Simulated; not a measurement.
KF: all-electron results

```yaml
crystal:
  lattice:
    - [0.00000, 2.65441, 2.65441]
    - [2.65441, 0.00000, 2.65441]
    - [2.65441, 2.65441, 0.00000]
  atoms:
    - { symbol: K, position: [0.00000, 0.00000, 0.00000] }
    - { symbol: F, position: [0.50000, 0.50000, 0.50000] }
```

Atoms are numbered in the order listed.

The cell is the one relaxed in the Materials Project (mp-463), not relaxed further here; entries there can be hypothetical.

All numbers are computed: DFT, r2SCAN, all-electron LAPW, scalar-relativistic; DFT, r2SCAN, PAW with the program's default frozen-core files, scalar-relativistic.

For LAPW: a Γ-centred 9×9×9 k mesh, Fermi–Dirac smearing of 0.02 eV, basis error target 0.25 meV/atom, no spin polarisation. PAW takes a cutoff of 500 eV at this cell (files made with PBE, cores remade for this functional). The runs share mesh, smearing and spin set-up. Values come from LAPW unless marked.

* Pressure at this cell: 1.8 kbar
* Band gap: 6.94 eV, direct at Γ
* Löwdin charges (with 0.07 e of the cell spilling out of the atomic basis, so their sizes and signs hang on that basis): K1 0.86, F2 -0.79 e
* Bader charges (from the PAW run): K1 +0.87, F2 -0.87 e
* Volume per atom: 18.70 Å³

Time and hardware: two timed runs behind this (inputs of 2 atoms) needed 12 s of wall time each, on one thread (processor not recorded). The program was a development build.
